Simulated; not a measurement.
# Cs2Se: a trial structure relaxed, part 3 of 3

Aim: relax Cs2Se from this start, structure listed in a database for this formula (Pnma, No. 62), and see where it ends.

DFT PBE, scalar-relativistic, plane waves, PAW. Earlier steps stand in the parts before.

## (4) Changing settings: symmetry.detect false

input.yaml reads:

```yaml
crystal:
  lattice:
    - [9.1227579213, 0.0, 0.0]
    - [0.0, 5.6066928945, 0.0]
    - [0.0, 0.0, 10.9338320006]
  atoms:
    - { symbol: Cs, position: [0.0203233639, 0.25, 0.8326029478] }
    - { symbol: Cs, position: [0.5203233639, 0.25, 0.6673970522] }
    - { symbol: Cs, position: [0.9796766361, 0.75, 0.1673970522] }
    - { symbol: Cs, position: [0.4796766361, 0.75, 0.3326029478] }
    - { symbol: Cs, position: [0.1435460068, 0.25, 0.4236730256] }
    - { symbol: Cs, position: [0.6435460068, 0.25, 0.0763269744] }
    - { symbol: Cs, position: [0.8564539932, 0.75, 0.5763269744] }
    - { symbol: Cs, position: [0.3564539932, 0.75, 0.9236730256] }
    - { symbol: Se, position: [0.2462222784, 0.25, 0.1081801039] }
    - { symbol: Se, position: [0.7462222784, 0.25, 0.3918198961] }
    - { symbol: Se, position: [0.7537777216, 0.75, 0.8918198961] }
    - { symbol: Se, position: [0.2537777216, 0.75, 0.6081801039] }
  symmetry: { detect: false }
basis:
  ecutwfc: 420
kpoints:
  mp_grid: { grid: [4, 6, 4] }
hamiltonian:
  xc: pbe
scf:
  occupations: { method: gaussian, width: 0.02 }
output:
  forces: true
  eigenvalues: true
  stress: true
```

Run with:

```sh
dft run input.yaml --threads 1 --pin off --max-ram 2560MiB --backend cpu --events-out ev --progress --plain --runs-dir out
```

Output, cut to the lines that bear on the results:

```text
Warning: RAYON_NUM_THREADS=1 ignored (pool sized by the plan → 1); use --threads N
[...]
Pseudopotentials: kind: paw
Pseudopotential: Cs, paw, valence charge 9, recommended cutoff 420 eV (normal), Cs.paw
Pseudopotential: Se, paw, valence charge 16, recommended cutoff 420 eV (normal), Se.paw
Functional definition: PBE
[...]
Crystal: 12 atoms, lattice volume = 559.249 Å³
[...]
  atom   5  Cs    -0.00321749     0.00000005    -0.00226508
  atom   6  Cs    -0.00321700    -0.00000037     0.00226549
  atom   7  Cs     0.00321727    -0.00000028     0.00226517
  atom   8  Cs     0.00321785    -0.00000013    -0.00226560
[...]
--- Stress (GPa, compression-positive) ---
       -0.012491       0.000000      -0.000000
        0.000000       0.015026      -0.000000
       -0.000000      -0.000000       0.011059
  P = ⅓ Tr σ = 0.0045 GPa (0.045 kbar)
--- Band table (eV; the first three rows and the last of 52) ---
[...]
```

Run time: 99 s. Hardware: 1 thread of Intel Xeon 6975P-C (Granite Rapids), shared host; peak memory 1.7 GiB.

| run | ending | energy change | pressure (GPa) | gap (eV) | force (eV/Å) | cycles | time |
| --- | --- | --- | --- | --- | --- | --- | --- |
| step 3 | converged | 0 | 0.0 | 1.83 | 0.01 | - | 5.8 min |
| variant | converged | 0.0 meV/atom | 0.0 | 1.83 | 0.01 | 7 | 99 s |

Same state: the changed use of symmetry leaves the energy within 0.5 meV/atom.

## (5) Results

This closing draws on all 3 parts. Changes of volume or cell count from the first structure of part 1.

Formation energies count from the elements, computed with the same settings in runs not shown here.

| quantity | value |
| --- | --- |
| cell | a = 9.123 Å, b = 5.607 Å, c = 10.934 Å, α = 90.00°, β = 90.00°, γ = 90.00° |
| space group | Pnma (No. 62) |
| volume | 46.60 Å³/atom |
| gap on the mesh | 1.83 eV |
| formation energy from the elements | -1.063 eV/atom |

**Reading.** The space group stayed Pnma, and from the first guess the volume went from 45.10 to 46.60 Å³/atom. With -1.06 eV/atom it lies under the elements, which doesn't yet make it stable against other compounds of them.

The gaps are Kohn-Sham values of a semilocal functional, not quasiparticle or optical gaps. Such gaps usually fall short of the measured ones.
